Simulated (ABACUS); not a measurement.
# CuCl (P6_3mc) in ABACUS: equation of state

Aim: energy against volume of CuCl in PBEsol, for its equilibrium volume and stiffness.

Program: ABACUS 3.10.1. These are calculated values, not measurements. Logs are shortened: lines on timing, memory, paths and dates and some standing lists are left out, and cuts for length are marked.

## Step 1: Starting point

The structure is hexagonal, space group P6_3mc (No. 186). Conventional cell: a = 3.910 Å, b = 3.910 Å, c = 6.420 Å, α = 90.00°, β = 90.00°, γ = 120.00°. Around Cu (site symmetry 3m) lie 4 Cl at 2.38 to 2.47 Å. Around Cl (site symmetry 3m) lie 4 Cu at 2.38 to 2.47 Å.

## Step 2: Equation of state, PBEsol, 19.98 Å³/atom (volume scaled by 0.94)

File INPUT:

```
INPUT_PARAMETERS
suffix              CuCl
calculation         scf
basis_type          pw
pseudo_dir          ./
symmetry            1
dft_functional      pbesol
ecutwfc             92
pseudo_rcut         7
nspin               1
nbands              32
ks_solver           dav
smearing_method     fd
smearing_sigma      0.00367493
scf_thr             1e-08
scf_nmax            100
mixing_type         broyden
mixing_beta         0.7
cal_force           1
cal_stress          1
kpar                4
```

File STRU:

```
ATOMIC_SPECIES
Cu 63.5460 Cu.upf
Cl 35.4500 Cl.upf

LATTICE_CONSTANT
1.8897261246

LATTICE_VECTORS
3.8301816851 0.0000000000 0.0000000000
-1.9150908425 3.3170346404 0.0000000000
0.0000000000 0.0000000000 6.2889428180

ATOMIC_POSITIONS
Direct

Cu
0.0
2
0.6666666667 0.3333333333 0.5000000000 1 1 1
0.3333333333 0.6666666667 0.0000000000 1 1 1

Cl
0.0
2
0.6666666667 0.3333333333 0.8850000000 1 1 1
0.3333333333 0.6666666667 0.3850000000 1 1 1
```

File KPT:

```
K_POINTS
0
Gamma
8 8 4 0 0 0
```

Potentials or basis: PseudoDojo NC SR 0.4.1 PBEsol standard, plane waves.

Command:

```bash
$ OMP_NUM_THREADS=1 mpirun -np 4 abacus > log
```

running log:

```text
ABACUS v3.10.1

               Atomic-orbital Based Ab-initio Computation at UStc

 ------------------------------------------------------------------------------------

 READING GENERAL INFORMATION
                           global_out_dir = OUT.CuCl/
                           global_in_card = INPUT
                               pseudo_dir = ./
                              orbital_dir =
                                    DSIZE = 4
                                    GSIZE = 1

 READING UNITCELL INFORMATION
                                    ntype = 2
                  lattice constant (Bohr) = 1.88973
              lattice constant (Angstrom) = 1

 READING ATOM TYPE 1
                               atom label = Cu
                      L=0, number of zeta = 1
                      L=1, number of zeta = 1
                      L=2, number of zeta = 1
             number of atom for this type = 2

 READING ATOM TYPE 2
                               atom label = Cl
                      L=0, number of zeta = 1
                      L=1, number of zeta = 1
                      L=2, number of zeta = 1
             number of atom for this type = 2

                        TOTAL ATOM NUMBER = 4
DIRECT COORDINATES
    atom                   x                   y                   z     mag                  vx                  vy                  vz
taud_Cu1            0.6666666667        0.3333333333        0.5000000000  0.0000        0.0000000000        0.0000000000        0.0000000000
taud_Cu2            0.3333333333        0.6666666667        0.0000000000  0.0000        0.0000000000        0.0000000000        0.0000000000
taud_Cl1            0.6666666667        0.3333333333        0.8850000000  0.0000        0.0000000000        0.0000000000        0.0000000000
taud_Cl2            0.3333333333        0.6666666667        0.3850000000  0.0000        0.0000000000        0.0000000000        0.0000000000

                          Volume (Bohr^3) = 539.192
                             Volume (A^3) = 79.9

 Lattice vectors: (Cartesian coordinate: in unit of a_0)
             +3.83018                  +0                  +0
             -1.91509            +3.31703                  +0
                   +0                  +0            +6.28894
 Reciprocal vectors: (Cartesian coordinate: in unit of 2 pi/a_0)
            +0.261084           +0.150737                  -0
                   -0           +0.301474                  -0
                   +0                  -0           +0.159009
 The esolver type has been set to : ksdft_pw

                PAO radial cut off (Bohr) = 7

 Read in pseudopotential file is Cu.upf
                     pseudopotential type = NC
          exchange-correlation functional = PBESOL
                 nonlocal core correction = 1
                        valence electrons = 19
                                     lmax = 2
                           number of zeta = 4
                     number of projectors = 6
                           L of projector = 0
                           L of projector = 0
                           L of projector = 1
                           L of projector = 1
                           L of projector = 2
                           L of projector = 2
                PAO radial cut off (Bohr) = 7

 Read in pseudopotential file is Cl.upf
                     pseudopotential type = NC
          exchange-correlation functional = PBESOL
                 nonlocal core correction = 1
                        valence electrons = 7
                                     lmax = 2
                           number of zeta = 2
                     number of projectors = 6
                           L of projector = 0
                           L of projector = 0
                           L of projector = 1
                           L of projector = 1
                           L of projector = 2
                           L of projector = 2
     initial pseudo atomic orbital number = 28

 SETUP THE ELECTRONS NUMBER
            electron number of element Cu = 19
      total electron number of element Cu = 38
            electron number of element Cl = 7
      total electron number of element Cl = 14
            AUTOSET number of electrons:  = 52
                           occupied bands = 26
                                   NBANDS = 32
                                   NLOCAL = 36

%%%%%%%%%%%%%%%%%%%%%%%%%%%%%%%%%%%%%%%%%%%%%%%%%%%%%%%%%%%%%%%%%%%%%%%%%%%%%%%%%%%%%%%%%%%%%%%%%%%%%%%%%%
 Warning: the number of valence electrons in pseudopotential > 11 for Cu: [Ar] 3d10 4s1
 Pseudopotentials with additional electrons can yield (more) accurate outcomes, but may be less efficient.
 If you're confident that your chosen pseudopotential is appropriate, you can safely ignore this warning.
%%%%%%%%%%%%%%%%%%%%%%%%%%%%%%%%%%%%%%%%%%%%%%%%%%%%%%%%%%%%%%%%%%%%%%%%%%%%%%%%%%%%%%%%%%%%%%%%%%%%%%%%%%

 SETUP THE PLANE WAVE BASIS
 energy cutoff for charge/potential (unit:Ry) = 368
            fft grid for charge/potential = [ 45, 45, 75 ]
                        fft grid division = [ 1, 1, 1 ]
        big fft grid for charge/potential = [ 45, 45, 75 ]
                                     nbxx = 151875
                                     nrxx = 151875

 SETUP PLANE WAVES FOR CHARGE/POTENTIAL
[... 76 lines left out ...]
                             BRAVAIS TYPE = 4
                     BRAVAIS LATTICE NAME = 04. Hexagonal cell
                                    ibrav = 4
                       right hand lattice = 1
                        ROTATION MATRICES = 24
                               nkstot_ibz = 30
K-POINTS REDUCTION ACCORDING TO SYMMETRY
     IBZ    DIRECT_X    DIRECT_Y    DIRECT_Z  WEIGHT  ibz2bz
       1  0.00000000  0.00000000  0.00000000  0.0039       0
       2 -0.12500000  0.12500000  0.00000000  0.0234       1
       3 -0.25000000  0.25000000  0.00000000  0.0234       2
       4 -0.37500000  0.37500000  0.00000000  0.0234       3
       5  0.50000000  0.50000000  0.00000000  0.0117       4
       6 -0.12500000  0.25000000  0.00000000  0.0234       9
[... 22 lines left out ...]
      29  0.50000000  0.25000000  0.50000000  0.0234     146
      30  0.37500000  0.37500000  0.50000000  0.0234     147

                               nkstot now = 30
[... K-POINTS DIRECT COORDINATES: 30 rows ...]

           k-point number in this process = 8
       minimum distributed K point number = 7
[... stars of the k points ...]

[... K-POINTS CARTESIAN COORDINATES: 8 rows ...]

[... K-POINTS DIRECT COORDINATES: 8 rows ...]

 SETUP PLANE WAVES FOR WAVE FUNCTIONS
     energy cutoff for wavefunc (unit:Ry) = 92
              fft grid for wave functions = [ 45, 45, 75 ]
                    number of plane waves = 10383
                         number of sticks = 385

 PARALLEL PW FOR WAVE FUNCTIONS
     PROC   COLUMNS(POT)             PW
        1            385          10383
 --------------- sum -------------------
        1            385          10383

 SETUP NONLOCAL PSEUDOPOTENTIALS IN PLANE WAVE BASIS
 Cu non-local projectors:
 projector 1 L=0
 projector 2 L=0
 projector 3 L=1
 projector 4 L=1
 projector 5 L=2
 projector 6 L=2
 Cl non-local projectors:
 projector 1 L=0
 projector 2 L=0
 projector 3 L=1
 projector 4 L=1
 projector 5 L=2
 projector 6 L=2
      TOTAL NUMBER OF NONLOCAL PROJECTORS = 72

 Init Non-Local PseudoPotential table :
 Init Non-Local-Pseudopotential done.

                                     npwx = 8044

 Make real space PAO into reciprocal space.
       max mesh points in Pseudopotential = 701
     dq(describe PAO in reciprocal space) = 0.01
                                    max q = 1155

 number of pseudo atomic orbitals for Cu is 4
WARNING: norm of atomic wavefunction # 3 of atomic type Cu is 0.999944, renormalized
WARNING: norm of atomic wavefunction # 4 of atomic type Cu is 0.996041, renormalized

 number of pseudo atomic orbitals for Cl is 2
WARNING: norm of atomic wavefunction # 2 of atomic type Cl is 0.999908, renormalized

 -------------------------------------------
 SELF-CONSISTENT
 -------------------------------------------
                                 init_chg = atomic

 PW ALGORITHM --------------- ION=   1  ELEC=   1--------------------------------

 Notice: Threshold on eigenvalues was too large.
 hsover_error=0.52 > DRHO=0.154025
 Origin diag ethr = 0.01
 New diag ethr = 0.000296201

 Density error is 0.168451125828
                          Error Threshold = 0.000296201019513
----------------------------------------------------------
     Energy           Rydberg                 eV
----------------------------------------------------------
 E_KohnSham     -823.2768877834      -11201.2567055602
 E_Harris       -834.8987159170      -11359.3797893545
 E_Fermi        0.6065806288         8.2529528476
----------------------------------------------------------
[... 87 lines left out ...]
 Density error is 4.99342899296e-09
                          Error Threshold = 4.44526552132e-11
----------------------------------------------------------
     Energy           Rydberg                 eV
----------------------------------------------------------
 E_KohnSham     -823.3664207632      -11202.4748642444
 E_KS(sigma->0) -823.3664157156      -11202.4747955692
 E_Harris       -823.3685693455      -11202.5040972067
 E_band         -76.2239009561       -1037.0793767902
 E_one_elec     -646.3006123472      -8793.3709488104
 E_Hartree      340.9939574422       4639.4608047833
 E_xc           -110.3784490971      -1501.7758441235
 E_Ewald        -407.6813066660      -5546.7887387433
 E_entropy(-TS) -0.0000100951        -0.0001373505
 E_descf        0.0000000000         0.0000000000
 E_exx          0.0000000000         0.0000000000
 E_Fermi        0.5596308739         7.6141686615
----------------------------------------------------------

 charge density convergence is achieved
 final etot is -11202.474864 eV
 EFERMI = 7.6141686615 eV

 STATE ENERGY(eV) AND OCCUPATIONS    NSPIN == 1
 1/8 kpoint (Cartesian) = 0.0000 0.0000 0.0000 (8041 pws)
       1       -103.461     0.00781250
       2       -103.461     0.00781250
       3       -61.0571     0.00781250
       4       -61.0571     0.00781250
       5       -61.0570     0.00781250
       6       -61.0570     0.00781250
[... 194 lines left out ...]
      31        14.1935    3.33989e-59
      32        14.4281    3.05959e-61

[... levels at 2 further k points ...]

------------------------------------------------------------------------------------------
 TOTAL-FORCE (eV/Angstrom)
------------------------------------------------------------------------------------------
                       Cu1         0.0000000000         0.0000000000         0.0792621403
                       Cu2         0.0000000000         0.0000000000         0.0792621403
                       Cl1         0.0000000000         0.0000000000        -0.0792621403
                       Cl2         0.0000000000         0.0000000000        -0.0792621403
------------------------------------------------------------------------------------------

----------------------------------------------------------------
 TOTAL-STRESS (KBAR)
----------------------------------------------------------------
       -35.0758231564         0.0000000005         0.0000000000
         0.0000000005       -35.0758231565         0.0000000000
        -0.0000000000        -0.0000000000       -42.5847447022
----------------------------------------------------------------
 TOTAL-PRESSURE: -37.578797 KBAR

 --------------------------------------------
 !FINAL_ETOT_IS -11202.4748642444283178 eV
 --------------------------------------------
```

Run time: 32 s. Hardware: 4 MPI ranks of AMD EPYC 7R43 (Zen 3), shared host; peak memory 0.76 GiB.

What came out:

- Free energy: -11202.4749 eV
- Pressure: -3.8 GPa
- Largest force: 0.079 eV/Å
- Band gap on the k mesh: 0.43 eV, direct

## Step 3: Equation of state, PBEsol, 20.40 Å³/atom (volume scaled by 0.96)

INPUT is that of step 2.

STRU: that of step 2 with these lines changed.

```diff
@@ -8,5 +8,5 @@
 LATTICE_VECTORS
-3.8301816851 0.0000000000 0.0000000000
--1.9150908425 3.3170346404 0.0000000000
-0.0000000000 0.0000000000 6.2889428180
+3.8571556843 0.0000000000 0.0000000000
+-1.9285778421 3.3403948089 0.0000000000
+0.0000000000 0.0000000000 6.3332326069
```

KPT is that of step 2.

Potentials or basis: PseudoDojo NC SR 0.4.1 PBEsol standard, plane waves.

Command:

```bash
$ OMP_NUM_THREADS=1 mpirun -np 4 abacus > log
```

Wall time 33 s (4 MPI ranks of AMD EPYC 7R43 (Zen 3), shared host); peak memory 0.8 GiB.

The run converged. Its results:

```
Free energy            : -11202.4308 eV
Pressure               : -4.6 GPa
Largest force          : 0.059 eV/Å
Band gap on the k mesh : 0.39 eV, direct
```

## Step 4: Equation of state, PBEsol, 20.83 Å³/atom (volume scaled by 0.98)

INPUT is that of step 3.

STRU: that of step 3 with these lines changed.

```diff
@@ -8,5 +8,5 @@
 LATTICE_VECTORS
-3.8571556843 0.0000000000 0.0000000000
--1.9285778421 3.3403948089 0.0000000000
-0.0000000000 0.0000000000 6.3332326069
+3.8837575986 0.0000000000 0.0000000000
+-1.9418787993 3.3634327425 0.0000000000
+0.0000000000 0.0000000000 6.3769114534
```

KPT is that of step 3.

Command:

```bash
$ OMP_NUM_THREADS=1 mpirun -np 4 abacus > log
```

Wall time 33 s (4 MPI ranks of AMD EPYC 7R43 (Zen 3), shared host); peak memory 0.76 GiB.

It converged, with:

```yaml
Free_energy: -11202.3785 eV
Pressure: -5.3 GPa
Largest_force: 0.041 eV/Å
Band_gap_on_the_k_mesh: 0.36 eV, direct
```

## Step 5: Equation of state, PBEsol, 21.25 Å³/atom

INPUT is that of step 4.

STRU: that of step 4 with these lines changed.

```diff
@@ -8,5 +8,5 @@
 LATTICE_VECTORS
-3.8837575986 0.0000000000 0.0000000000
--1.9418787993 3.3634327425 0.0000000000
-0.0000000000 0.0000000000 6.3769114534
+3.9100000000 0.0000000000 0.0000000000
+-1.9550000000 3.3861593288 0.0000000000
+0.0000000000 0.0000000000 6.4200000000
```

KPT is that of step 4.

Command:

```bash
$ OMP_NUM_THREADS=1 mpirun -np 4 abacus > log
```

Wall time 33 s (4 MPI ranks of AMD EPYC 7R43 (Zen 3), shared host); peak memory 0.8 GiB.

It converged, with:

| Quantity | Value |
| --- | --- |
| Free energy | -11202.3192 eV |
| Pressure | -5.9 GPa |
| Largest force | 0.024 eV/Å |
| Band gap on the k mesh | 0.33 eV, direct |

## Step 6: Equation of state, PBEsol, 21.68 Å³/atom (volume scaled by 1.02)

INPUT is that of step 5.

STRU: that of step 5 with these lines changed.

```diff
@@ -8,5 +8,5 @@
 LATTICE_VECTORS
-3.9100000000 0.0000000000 0.0000000000
--1.9550000000 3.3861593288 0.0000000000
-0.0000000000 0.0000000000 6.4200000000
+3.9358947944 0.0000000000 0.0000000000
+-1.9679473972 3.4085848786 0.0000000000
+0.0000000000 0.0000000000 6.4625177954
```

KPT is that of step 5.

Potentials or basis: PseudoDojo NC SR 0.4.1 PBEsol standard, plane waves.

Command:

```bash
$ OMP_NUM_THREADS=1 mpirun -np 4 abacus > log
```

Run time: 33 s. Hardware: 4 MPI ranks of AMD EPYC 7R43 (Zen 3), shared host; peak memory 0.84 GiB.

The run converged. Its results:

```
Free energy            : -11202.2537 eV
Pressure               : -6.5 GPa
Largest force          : 0.009 eV/Å
Band gap on the k mesh : 0.31 eV, direct
```

## Step 7: Equation of state, PBEsol, 22.10 Å³/atom (volume scaled by 1.04)

INPUT is that of step 6.

STRU: that of step 6 with these lines changed.

```diff
@@ -8,5 +8,5 @@
 LATTICE_VECTORS
-3.9358947944 0.0000000000 0.0000000000
--1.9679473972 3.4085848786 0.0000000000
-0.0000000000 0.0000000000 6.4625177954
+3.9614532689 0.0000000000 0.0000000000
+-1.9807266345 3.4307191668 0.0000000000
+0.0000000000 0.0000000000 6.5044833725
```

KPT is that of step 6.

Command:

```bash
$ OMP_NUM_THREADS=1 mpirun -np 4 abacus > log
```

Wall time 35 s (4 MPI ranks of AMD EPYC 7R43 (Zen 3), shared host); peak memory 0.84 GiB.

The run converged. Its results:

* Free energy: -11202.1830 eV
* Pressure: -6.9 GPa
* Largest force: 0.004 eV/Å
* Band gap on the k mesh: 0.28 eV, direct

## Step 8: Equation of state, PBEsol, 22.53 Å³/atom (volume scaled by 1.06)

INPUT is that of step 7.

STRU: that of step 7 with these lines changed.

```diff
@@ -8,5 +8,5 @@
 LATTICE_VECTORS
-3.9614532689 0.0000000000 0.0000000000
--1.9807266345 3.4307191668 0.0000000000
-0.0000000000 0.0000000000 6.5044833725
+3.9866861357 0.0000000000 0.0000000000
+-1.9933430678 3.4525714704 0.0000000000
+0.0000000000 0.0000000000 6.5459143200
```

KPT is that of step 7.

Command:

```bash
$ OMP_NUM_THREADS=1 mpirun -np 4 abacus > log
```

It took 35 s on 4 MPI ranks of AMD EPYC 7R43 (Zen 3), shared host; peak memory 0.76 GiB.

The run converged. Its results:

```
Free energy            : -11202.1078 eV
Pressure               : -7.3 GPa
Largest force          : 0.017 eV/Å
Band gap on the k mesh : 0.26 eV, direct
```

## Step 9: Equation of state, PBEsol

Potentials or basis: PseudoDojo NC SR 0.4.1 PBEsol standard, plane waves.

This step only gathers the single runs of the series.

Results:

- Equilibrium volume: 18.58 Å³/atom (rough: see the caveat)
- Bulk modulus at fixed shape and positions: 62 GPa (rough)

Energy against volume, from the lowest point:
```tsv
volume (Å³/atom)	energy (meV/atom)
19.975	0.00
20.400	11.02
20.825	24.08
21.250	38.92
21.675	55.29
22.100	72.97
22.525	91.77
```

Caveat: the minimum lies near or beyond the end of the volumes run; the cell was scaled at fixed shape and fractional positions, which overstates the stiffness of a crystal with free parameters, most of all of layers and chains; the run has no spin polarisation.
